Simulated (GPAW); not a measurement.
# AlIr (Pm-3m) in GPAW: equation of state with r2SCAN

Aim: the equation of state of AlIr with r2SCAN.

Program: GPAW 26.7.0. These are calculated values, not measurements. Logs are shortened: lines on timing, memory, paths and dates and some standing lists are left out, and cuts for length are marked. The log counts tension as positive stress, the text compression.

## Step 1: The structure

The structure is cubic, space group Pm-3m (No. 221). Conventional cell: a = 2.995 Å, b = 2.995 Å, c = 2.995 Å, α = 90.00°, β = 90.00°, γ = 90.00°. Around Ir (site symmetry m-3m) lie 8 Al at 2.59 Å. Around Al (site symmetry m-3m) lie 8 Ir at 2.59 Å.

The cell comes from a database or a generator and needn't be the stable form of this composition.

## Step 2: Equation of state, r2SCAN

File run.py:

```python
from ase import Atoms
from ase.eos import EquationOfState
from ase.io import Trajectory
from ase.units import GPa
from gpaw import GPAW, PW

atoms = Atoms(['Ir', 'Al'],
              cell=[[2.99455485, 0.0, 0.0],
                    [0.0, 2.99455485, 0.0],
                    [0.0, 0.0, 2.99455485]],
              scaled_positions=[[0.5, 0.5, 0.5],
                                [0.0, 0.0, 0.0]],
              pbc=True)

traj = Trajectory('eos.traj', 'w')
volumes, energies = [], []
for x in [0.94, 0.96, 0.98, 1.0, 1.02, 1.04, 1.06]:
    a = atoms.copy()
    a.set_cell(atoms.cell * x**(1 / 3), scale_atoms=True)
    calc = GPAW(mode=PW(600),
                xc='MGGA_X_R2SCAN+MGGA_C_R2SCAN',
                kpts={'size': (9, 9, 9), 'gamma': True},
                occupations={'name': 'fermi-dirac', 'width': 0.05},
                nbands=19,
                convergence={'density': 1e-05, 'energy': 1e-05},
                maxiter=150,
                txt=f'eos-{x:.2f}.txt')
    a.calc = calc
    energies.append(a.get_potential_energy(force_consistent=True))
    volumes.append(a.get_volume())
    p = -a.get_stress()[:3].mean() / GPa
    calc.write(f'eos-{x:.2f}.gpw')
    traj.write(a)
    print(f'{x:.2f} {volumes[-1]:10.4f} A^3 {energies[-1]:14.6f} eV {p:9.3f} GPa', flush=True)

v0, e0, B = EquationOfState(volumes, energies, eos='birchmurnaghan').fit()
print(f'V0 = {v0:.4f} A^3, E0 = {e0:.6f} eV, B0 = {B / GPa:.2f} GPa')
```

Potentials or basis: GPAW PAW data sets (gpaw-data 1.2.1), pw.

On the command line:

```sh
$ OMP_NUM_THREADS=1 python run.py
```

The program printed:

```text
__  _  _
 | _ |_)|_||  |
 |__||  | ||/\| - 26.7.0

Input parameters:
  mode=PW(ecut=600.0),
  convergence={'density': 1e-05, 'energy': 1e-05},
  kpts=MonkhorstPack(size=(9, 9, 9), gamma=True),
  maxiter=150,
  nbands=19,
  occupations=Occupations(name='fermi-dirac', width=0.05),
  xc=XC(name='MGGA_X_R2SCAN+MGGA_C_R2SCAN')

Diagonalizing LCAO Hamiltonian
Converting LCAO to pw mode
   .------.
  /|      |
 * |      |
 | | Ir   |
 | .------.
 |/      /
 Al-----*

Atoms  # Å, Bohr magnetons
|   | symbol |        x |        y |        z |    initial magnetic moments |
|---|--------|----------|----------|----------|-----------------------------|
| 0 |     Ir | 1.466712 | 1.466712 | 1.466712 | ( 0.0000,  0.0000,  0.0000) |
| 1 |     Al | 0.000000 | 0.000000 | 0.000000 | ( 0.0000,  0.0000,  0.0000) |

Unit cell  # Å
| periodic |        x |        y |        z |  lengths |    angles |
|----------|----------|----------|----------|----------|-----------|
|      yes | 2.933424 | 0.000000 | 0.000000 | 2.933424 | 90.000000 |
|      yes | 0.000000 | 2.933424 | 0.000000 | 2.933424 | 90.000000 |
|      yes | 0.000000 | 0.000000 | 2.933424 | 2.933424 | 90.000000 |

Number of symmetries: 48
Symmetry operations  # r_c * U_cc + t_c -> r_c
|    | kind |            matrix            |
|----|------|------------------------------|
|  0 |  E   |  1, 0, 0,  0, 1, 0,  0, 0, 1 |
|  1 |  σ   |  1, 0, 0,  0, 1, 0,  0, 0,-1 |
|  2 |  σ   |  1, 0, 0,  0, 0, 1,  0, 1, 0 |
|  3 |  C4  |  1, 0, 0,  0, 0, 1,  0,-1, 0 |
|  4 |  C4  |  1, 0, 0,  0, 0,-1,  0, 1, 0 |
|  5 |  σ   |  1, 0, 0,  0, 0,-1,  0,-1, 0 |
|  6 |  σ   |  1, 0, 0,  0,-1, 0,  0, 0, 1 |
|  7 |  C2  |  1, 0, 0,  0,-1, 0,  0, 0,-1 |
|  8 |  σ   |  0, 1, 0,  1, 0, 0,  0, 0, 1 |
|  9 |  C2  |  0, 1, 0,  1, 0, 0,  0, 0,-1 |
| 10 |  C3  |  0, 1, 0,  0, 0, 1,  1, 0, 0 |
| 11 |  S6  |  0, 1, 0,  0, 0, 1, -1, 0, 0 |
| 12 |  S6  |  0, 1, 0,  0, 0,-1,  1, 0, 0 |
| 13 |  C3  |  0, 1, 0,  0, 0,-1, -1, 0, 0 |
| 14 |  C4  |  0, 1, 0, -1, 0, 0,  0, 0, 1 |
| 15 |  S4  |  0, 1, 0, -1, 0, 0,  0, 0,-1 |
| 16 |  C3  |  0, 0, 1,  1, 0, 0,  0, 1, 0 |
| 17 |  S6  |  0, 0, 1,  1, 0, 0,  0,-1, 0 |
| 18 |  σ   |  0, 0, 1,  0, 1, 0,  1, 0, 0 |
| 19 |  C4  |  0, 0, 1,  0, 1, 0, -1, 0, 0 |
| 20 |  C2  |  0, 0, 1,  0,-1, 0,  1, 0, 0 |
| 21 |  S4  |  0, 0, 1,  0,-1, 0, -1, 0, 0 |
| 22 |  S6  |  0, 0, 1, -1, 0, 0,  0, 1, 0 |
| 23 |  C3  |  0, 0, 1, -1, 0, 0,  0,-1, 0 |
| 24 |  S6  |  0, 0,-1,  1, 0, 0,  0, 1, 0 |
| 25 |  C3  |  0, 0,-1,  1, 0, 0,  0,-1, 0 |
| 26 |  C4  |  0, 0,-1,  0, 1, 0,  1, 0, 0 |
| 27 |  σ   |  0, 0,-1,  0, 1, 0, -1, 0, 0 |
| 28 |  S4  |  0, 0,-1,  0,-1, 0,  1, 0, 0 |
| 29 |  C2  |  0, 0,-1,  0,-1, 0, -1, 0, 0 |
| 30 |  C3  |  0, 0,-1, -1, 0, 0,  0, 1, 0 |
| 31 |  S6  |  0, 0,-1, -1, 0, 0,  0,-1, 0 |
| 32 |  C4  |  0,-1, 0,  1, 0, 0,  0, 0, 1 |
| 33 |  S4  |  0,-1, 0,  1, 0, 0,  0, 0,-1 |
| 34 |  S6  |  0,-1, 0,  0, 0, 1,  1, 0, 0 |
| 35 |  C3  |  0,-1, 0,  0, 0, 1, -1, 0, 0 |
| 36 |  C3  |  0,-1, 0,  0, 0,-1,  1, 0, 0 |
| 37 |  S6  |  0,-1, 0,  0, 0,-1, -1, 0, 0 |
| 38 |  σ   |  0,-1, 0, -1, 0, 0,  0, 0, 1 |
| 39 |  C2  |  0,-1, 0, -1, 0, 0,  0, 0,-1 |
| 40 |  σ   | -1, 0, 0,  0, 1, 0,  0, 0, 1 |
| 41 |  C2  | -1, 0, 0,  0, 1, 0,  0, 0,-1 |
| 42 |  C2  | -1, 0, 0,  0, 0, 1,  0, 1, 0 |
| 43 |  S4  | -1, 0, 0,  0, 0, 1,  0,-1, 0 |
| 44 |  S4  | -1, 0, 0,  0, 0,-1,  0, 1, 0 |
| 45 |  C2  | -1, 0, 0,  0, 0,-1,  0,-1, 0 |
| 46 |  C2  | -1, 0, 0,  0,-1, 0,  0, 0, 1 |
| 47 |  i   | -1, 0, 0,  0,-1, 0,  0, 0,-1 |

BZ-sampling:
  Number of BZ points: 729
  Number of IBZ points: 35

  Monkhorst-Pack size: [9, 9, 9]
  Monkhorst-Pack shift: [0, 0, 0]

K-points  # in reciprocal-cell coordinates
|     |                                coordinates |     weight |
|-----|--------------------------------------------|------------|
|   0 | (  0.00000000,   0.00000000,   0.00000000) | 0.00137174 |
|   1 | (  0.11111111,   0.00000000,   0.00000000) | 0.00823045 |
|   2 | (  0.11111111,   0.11111111,   0.00000000) | 0.01646091 |
|   3 | (  0.11111111,   0.11111111,   0.11111111) | 0.01097394 |
|   4 | (  0.22222222,   0.00000000,   0.00000000) | 0.00823045 |
|   5 | (  0.22222222,   0.11111111,   0.00000000) | 0.03292181 |
|   6 | (  0.22222222,   0.11111111,   0.11111111) | 0.03292181 |
|   7 | (  0.22222222,   0.22222222,   0.00000000) | 0.01646091 |
|   8 | (  0.22222222,   0.22222222,   0.11111111) | 0.03292181 |
|   9 | (  0.22222222,   0.22222222,   0.22222222) | 0.01097394 |
| ... |                                            |            |
|  34 | (  0.44444444,   0.44444444,   0.44444444) | 0.01097394 |

Plane wave coefficients: 861
Cutoff: 600.0 eV

Spin-components: 1 (collinear spins)
Bands:           19
Projectors:      11
Spin-degeneracy: 2
Datatype:        complex128

Parallelization:
  kpt:    1
  domain: 1
  band:   1

Density:
  Valence electrons: 18.0
  Components: 1
  Grid points: [18 18 18]
  Charge: 0.0  # |e|

Potential:
  Grid points: [18 18 18]

species:
  Ir:
    name:    Iridium
    Z:       77.0
    valence: 15
    core:    62
    charge:  0.0  # [|e|]
    compensation charges:
      type: gauss
      rc: 0.40  # [Å]
      lmax: 2
    cutoffs:
      filter: 2.40  # [Å]
      core: 2.36  # [Å]
    projectors
    | kind |    occ | energy [eV] | rcut [Å] |
    |------|--------|-------------|----------|
    |   6s |  2.000 |      -6.307 |    1.296 |
    |   5p |  6.000 |     -54.741 |    1.328 |
    |   6p |  0.000 |      -1.224 |    1.328 |
    |   5d |  7.000 |      -7.169 |    1.286 |
    |    s |        |      20.905 |    1.296 |
    |    d |        |      20.043 |    1.286 |

    Using partial waves for Ir as LCAO basis

  Al:
    name:    Aluminium
    Z:       13.0
    valence: 3
    core:    10
    charge:  0.0  # [|e|]
    compensation charges:
      type: gauss
      rc: 0.34  # [Å]
      lmax: 2
    cutoffs:
      filter: 1.91  # [Å]
      core: 2.36  # [Å]
    projectors
    | kind |    occ | energy [eV] | rcut [Å] |
    |------|--------|-------------|----------|
    |   3s |  2.000 |      -7.753 |    1.085 |
    |   3p |  1.000 |      -2.712 |    1.085 |
    |    s |        |      19.459 |    1.085 |
    |    p |        |      24.499 |    1.085 |
    |    d |        |       0.000 |    1.085 |

    Using partial waves for Al as LCAO basis

Reference energy: -491088.272600  # eV

eigensolver:
  PPCG
  Converge bands: occupied
  niter=2

density mixing:
  MSR1-Mixer
  Pratt-step length: 0.05
  Maximum mixing coefficient: 0.75
  Old densities: 10
  SVD Regularization: 0.005
  Good broyden scale: 1.0
  Trust region scale: 1.0
  Backstep threshold: 4.0
  History deletion threshold: 6.0
  Fourier metric: weight=20.0, sigma=0.015

occupation numbers:
  Fermi-Dirac:
    width: 0.0500  # eV

poisson solver:
  ecut: 4800.0  # eV

xc functional:
  name: MGGA_X_R2SCAN+MGGA_C_R2SCAN with 2 nearest neighbor stencil

convergence criteria:
- Maximum integral of absolute [dens]ity change: 1e-05 electrons / valence electron
- Maximum [total energy] change in last 3 cyles: 1e-05 eV / valence electron
- Maximum integral of absolute [eigenst]ate change: 4e-08 eV^2 / valence electron
maximum number of iterations: 150

SCF iterations
|iter     | |      energy | eigst |  dens |
|---------|-|-------------|-------|-------|
|iter:   1| |  -35.362326 | +0.43 |       |
|iter:   2| |  -32.978352 | -1.47 | -1.36 |
|iter:   3| |  -32.978002 | -2.26 | -1.41 |
|iter:   4| |  -33.011356 | -2.51 | -1.61 |
|iter:   5| |  -33.009319 | -3.40 | -2.09 |
|iter:   6| |  -33.009389 | -4.89 | -2.65 |
|iter:   7| |  -33.009434c| -4.85 | -2.89 |
|iter:   8| |  -33.009437c| -7.02 | -4.18 |
|iter:   9| |  -33.009436c| -7.52c| -4.29 |
|iter:  10| |  -33.009436c| -8.03c| -5.07c|

Converged in 10 steps
Energy contributions relative to reference atoms: (reference = -491088.272600)

Energy contributions:
  Kinetic:          29.924503
  Coulomb:         -23.920929
  Zero:             -0.230865
  External:          0.000000
  Xc:              -38.780909
  Entropy:          -0.002474
  Spinorbit:         0.000000
  ----------------------------
  Free energy:     -33.010673
  Extrapolated:    -33.009436

dipole moment: (-4.983979, -4.983979, -4.983979)  # |e|*Ang

Fermi level: 13.692
Eigenvalues  # (at kpt = [0.000, 0.000, 0.000])
| band index |      eig [eV] | occ [0-2] |
|------------|---------------|-----------|
|          0 |       -37.609 |     2.000 |
|          1 |       -37.609 |     2.000 |
|          2 |       -37.609 |     2.000 |
|          3 |         0.203 |     2.000 |
|          4 |         7.070 |     2.000 |
|          5 |         7.070 |     2.000 |
|          6 |        11.617 |     2.000 |
|          7 |        11.617 |     2.000 |
|          8 |        11.617 |     2.000 |
|          9 |        18.428 |     0.000 |
|         10 |        18.428 |     0.000 |
|         11 |        18.428 |     0.000 |
|         12 |        24.291 |     0.000 |
|         13 |        24.291 |     0.000 |
|         14 |        27.456 |     0.000 |
|         15 |        33.275 |     0.000 |
|         16 |        33.275 |     0.000 |
|        ... |               |           |
|         18 |        36.071 |     0.000 |

No gap
No difference between direct/indirect transitions

Stress tensor  # eV/Ang^3
|         x |         y |         z |
|-----------|-----------|-----------|
| -0.117948 |  0.000000 |  0.000000 |
|  0.000000 | -0.117948 |  0.000000 |
|  0.000000 |  0.000000 | -0.117948 |

# Writing to eos-0.94.gpw (mode='')
```

Wall time 3.7 min (1 thread of Arm Neoverse V2, shared host); peak memory 1 GiB.

What came out:

```
Equilibrium volume : 13.48 Å³/atom (rough: see the caveat)
Bulk modulus       : 248 GPa (rough)
```

Energy against volume, from the lowest point:
| volume (Å³/atom) | energy (meV/atom) |
| --- | --- |
| 12.621 | 47.96 |
| 12.890 | 21.79 |
| 13.158 | 6.16 |
| 13.427 | 0.00 |
| 13.695 | 2.33 |
| 13.964 | 12.25 |
| 14.232 | 29.03 |

Caveat: the PAW data sets were made with another functional, which shifts forces and pressure a little. Spin-orbit coupling is left out, which matters for the levels of Ir.
